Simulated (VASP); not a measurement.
# CuCl (P6_3mc) in VASP: settings compared, part 2 of 2

VASP 6.6.1. The steps go on from the part before.

## 3. Single point, PBE

Input file INCAR:

```
SYSTEM = CuCl
PREC = Accurate ; ENCUT = 520
EDIFF = 1E-6 ; ISMEAR = 0
SIGMA = 0.01 ; LREAL = .False.
LASPH = .True. ; NELM = 100
ALGO = Normal ; ISIF = 2
LWAVE = .False. ; LCHARG = .False.
GGA = PE ; NBANDS = 26
```

Input file KPOINTS:

```
regular mesh
0
Gamma
  6 6 4
  0 0 0
```

Input file POSCAR:

```
CuCl
1.0
    3.7636808745      0.0000000000      0.0000000000
   -1.8818404373      3.2594432490      0.0000000000
    0.0000000000      0.0000000000      6.2671612051
Cu Cl
2 2
Direct
    0.3333333333      0.6666666667      0.0090408164
    0.6666666667      0.3333333333      0.5090408164
    0.3333333333      0.6666666667      0.3759591836
    0.6666666667      0.3333333333      0.8759591836
```

Potentials or basis: VASP PAW PBE potentials, release 64 (Cu, Cl).

Command:

```
> cat potpaw_PBE.64/Cu/POTCAR potpaw_PBE.64/Cl/POTCAR > POTCAR
> mpirun -np 1 vasp_std > vasp.out
```

OUTCAR:

```text
SYSTEM = CuCl
   PREC = Accurate
   ENCUT = 520
   EDIFF = 1E-6
   ISMEAR = 0
   LREAL = .False.
   LASPH = .True.
   NELM = 100
   ISIF = 2
   GGA = PE

 ion  position               nearest neighbor table
   1  0.333  0.667  0.009-   3 2.30   4 2.33   4 2.33   4 2.33
   2  0.667  0.333  0.509-   4 2.30   3 2.33   3 2.33   3 2.33
   3  0.333  0.667  0.376-   1 2.30   2 2.33   2 2.33   2 2.33
   4  0.667  0.333  0.876-   2 2.30   1 2.33   1 2.33   1 2.33

  LATTYP: Found a hexagonal cell.
 ALAT       =     3.7636808745
 C/A-ratio  =     1.6651680666

  Lattice vectors:

 A1 = (   3.7636808745,   0.0000000000,   0.0000000000)
 A2 = (  -1.8818404373,   3.2594432490,   0.0000000000)
 A3 = (   0.0000000000,   0.0000000000,   6.2671612051)

Analysis of symmetry for initial positions (statically):
=====================================================================
 Subroutine PRICEL returns:
 Original cell was already a primitive cell.

 Routine SETGRP: Setting up the symmetry group for a
 hexagonal supercell.

 Subroutine GETGRP returns: Found 12 space group operations
 (whereof  6 operations were pure point group operations)
 out of a pool of 24 trial point group operations.

The static configuration has the point symmetry C_3v.
 The point group associated with its full space group is C_6v.

Analysis of symmetry for dynamics (positions and initial velocities):
=====================================================================
 Subroutine PRICEL returns:
 Original cell was already a primitive cell.

 Routine SETGRP: Setting up the symmetry group for a
 hexagonal supercell.

 Subroutine GETGRP returns: Found 12 space group operations
 (whereof  6 operations were pure point group operations)
 out of a pool of 24 trial point group operations.

The dynamic configuration has the point symmetry C_3v.
 The point group associated with its full space group is C_6v.

 Subroutine INISYM returns: Found 12 space group operations
 (whereof  6 operations are pure point group operations),
 and found     1 'primitive' translations

[... 115 lines left out ...]
  volume/ion in A,a.u.               =      19.22       129.71
  Fermi-wavevector in a.u.,A,eV,Ry     =   1.271257  2.402327 21.988293  1.616094
  Thomas-Fermi vector in A             =   2.404200
   LORBIT       =      0    0 simple, 1 ext, 2 COOP (PROOUT), +10 PAW based schemes
   GGA     = PE    functional components
   LHFCALC =     F    Hartree Fock is set to
   AEXX    =    0.0000 exact exchange contribution
   IVDW    =     0    specifies the selected vdW correction
   LEPSILON=     F    determine dielectric tensor
   LRPA    =     F    only Hartree local field effects (RPA)
 non-spin polarized calculation
 Gauss-broadening in eV      SIGMA  =   0.01
  energy-cutoff  :      520.00
  volume of cell :       76.88
 maximum number of plane-waves:      2080
 NGX is ok and might be reduce to    28
   NGX = 13   NGY = 13   NGZ = 23

 number of electron      35.9999994 magnetization

 Free energy of the ion-electron system (eV)
  ---------------------------------------------------
  ext. energy  EPLUGINS =         0.00000000
  ---------------------------------------------------
  free energy    TOTEN  =       -12.65881504 eV

  energy without entropy =      -12.65881504  energy(sigma->0) =      -12.65881504

 E-fermi :   4.2731     XC(G=0):  -9.5618

 val. band max:        4.1940016232   @ k =   0.0000   0.0000   0.0000
 cond. band min:       4.8355074387   @ k =   0.0000   0.0000   0.0000
 fundamental gap:      0.6415058155
 Fermi energy:         4.2731393807

 k-point     1 :       0.0000    0.0000    0.0000
  band No.  band energies     occupation
      1     -13.0067      2.00000
      2     -12.5363      2.00000
      3      -2.6949      2.00000
      4      -0.9613      2.00000
      5      -0.8003      2.00000
      6      -0.8003      2.00000
[... 598 lines left out ...]
     25      13.6178      0.00000
     26      13.6178      0.00000

------------------------ aborting loop because EDIFF is reached ----------------------------------------

  FORCE on cell =-STRESS in cart. coord.  units (eV):
  Direction    XX          YY          ZZ          XY          YZ          ZX
  --------------------------------------------------------------------------------------
  -------------------------------------------------------------------------------------
  Total        1.0194827      1.0194827      1.0404721     -0.0000000     -0.0000000      0.0000000
  in kB       21.2453250     21.2453250     21.6827290     -0.0000000     -0.0000000      0.0000000
  external PRESSURE =      21.3911263 kB  Pullay stress =       0.0000000 kB

 VOLUME and BASIS-vectors are now :
 -----------------------------------------------------------------------------
  energy-cutoff  :      520.00
  volume of cell :       76.88
      direct lattice vectors                 reciprocal lattice vectors
     3.763680874  0.000000000  0.000000000     0.265697341  0.153400431  0.000000000
    -1.881840437  3.259443249  0.000000000     0.000000000  0.306800862  0.000000000
     0.000000000  0.000000000  6.267161205     0.000000000  0.000000000  0.159561876

 POSITION                                       TOTAL-FORCE (eV/Angst)
 -----------------------------------------------------------------------------------
     -0.00000      2.17296      0.05666        -0.000000      0.000000     -0.000761
      1.88184      1.08648      3.19024         0.000000     -0.000000     -0.000761
     -0.00000      2.17296      2.35620         0.000000     -0.000000      0.000761
      1.88184      1.08648      5.48978        -0.000000      0.000000      0.000761
 -----------------------------------------------------------------------------------
    total drift:                                0.000000      0.000000      0.001993

  FREE ENERGIE OF THE ION-ELECTRON SYSTEM (eV)
  ---------------------------------------------------
  free  energy   TOTEN  =       -12.6588150429 eV

  energy  without entropy=      -12.6588150429  energy(sigma->0) =      -12.65881504
```

OSZICAR:

```text
N       E                     dE             d eps       ncg     rms          rms(c)
DAV:   1     0.321228630468E+03    0.32123E+03   -0.16158E+04  1092   0.174E+03
DAV:   2     0.291057578995E+02   -0.29212E+03   -0.27703E+03  1106   0.356E+02
DAV:   3    -0.110829204071E+02   -0.40189E+02   -0.39279E+02  1456   0.148E+02
DAV:   4    -0.130247862780E+02   -0.19419E+01   -0.19302E+01  1464   0.317E+01
DAV:   5    -0.130995863124E+02   -0.74800E-01   -0.74761E-01  1566   0.579E+00    0.790E+00
DAV:   6    -0.128119155282E+02    0.28767E+00   -0.40693E+00  1556   0.413E+01    0.473E+00
DAV:   7    -0.126637804790E+02    0.14814E+00   -0.14129E+00  1336   0.241E+01    0.277E+00
DAV:   8    -0.126600306147E+02    0.37499E-02   -0.29906E-02  1692   0.153E+00    0.802E-01
DAV:   9    -0.126584905829E+02    0.15400E-02   -0.13351E-02  1646   0.220E+00    0.122E-01
DAV:  10    -0.126586857648E+02   -0.19518E-03   -0.14887E-03  1582   0.407E-01    0.675E-02
DAV:  11    -0.126588235317E+02   -0.13777E-03   -0.41253E-04  1520   0.280E-01    0.367E-02
DAV:  12    -0.126588167214E+02    0.68103E-05   -0.35242E-05  1764   0.715E-02    0.300E-02
DAV:  13    -0.126588143173E+02    0.24040E-05   -0.11894E-05  1610   0.590E-02    0.722E-03
DAV:  14    -0.126588150429E+02   -0.72555E-06   -0.32696E-06  1204   0.220E-02
   1 F= -.12658815E+02 E0= -.12658815E+02  d E =-.495575E-31
```

It took 24 s on 1 thread of Intel Xeon 6975P-C (Granite Rapids), shared host; peak memory 0.19 GiB.

Results:

```
Free energy            : -12.6588 eV
Pressure               : 2.1 GPa
Band gap on the k mesh : 0.64 eV, direct
```

## 4. Single point, PBE

Input file INCAR:

```
PREC = Accurate
ENCUT = 520
EDIFF = 1E-6
ISMEAR = 1
SIGMA = 0.001
LREAL = False
LASPH = True
NELM = 100
ALGO = Normal
ISIF = 2
LWAVE = False
LCHARG = False
GGA = PE
NBANDS = 26
```

Input file KPOINTS:

```
regular mesh
0
Gamma
  6 6 4
```

POSCAR is that of step 3.

Command:

```
> cat potpaw_PBE.64/Cu/POTCAR potpaw_PBE.64/Cl/POTCAR > POTCAR
> mpirun -np 1 vasp_std > vasp.out
```

Run time: 24 s. Hardware: 1 thread of Intel Xeon 6975P-C (Granite Rapids), shared host; peak memory 0.19 GiB.

Results (log left out):

```
Free energy            : -12.6588 eV
Pressure               : 2.1 GPa
Band gap on the k mesh : 0.64 eV, direct
```

Levels at points of the mesh, in eV from the valence-band top:
```csv
k point,band 15,band 16,band 17,band 18,band 19,band 20,band 21,band 22
"(0.00, 0.00, 0.00)",-0.63,-0.05,0.00,0.00,0.64,2.95,6.74,6.84
"(0.50, 0.00, 0.00)",-1.22,-1.17,-0.67,-0.53,3.48,4.10,4.71,5.93
"(0.00, 0.00, 0.50)",-0.34,-0.34,-0.34,-0.34,2.38,2.38,5.96,5.96
"(0.50, 0.00, 0.50)",-0.93,-0.93,-0.87,-0.87,3.34,3.34,5.46,5.46
```

As with any semilocal functional, this PBE gap is likely too small.

## 5. The runs side by side

| level | k mesh | smearing | exchange at q = 0 | grid for exact exchange (PRECFOCK) | screening parameter | mesh quality | gap on the mesh (eV) | pressure (GPa) |
| --- | --- | --- | --- | --- | --- | --- | --- | --- |
| HSE06 | 6 × 6 × 2 | gaussian 0.01 eV | truncated | Normal | 0.2079 1/A | coarse | 2.42 | 2.4 |
| PBE | 6 × 6 × 4 | gaussian 0.01 eV | - | - | - | not flagged | 0.64 | 2.1 |
| PBE | 6 × 6 × 4 | methfessel-paxton 0.001 eV | - | - | - | not flagged | 0.64 | 2.1 |

Alike in all rows: task single point; potentials or basis VASP PAW PBE potentials, release 64 (Cu, Cl); no spin polarisation; cell as given; cutoff (eV) 520.

Caveats: some runs use coarse meshes; the PAW data sets were made with another functional, which shifts forces and pressure a little (some runs).

Absolute energies hang on the potentials; compare differences alone.
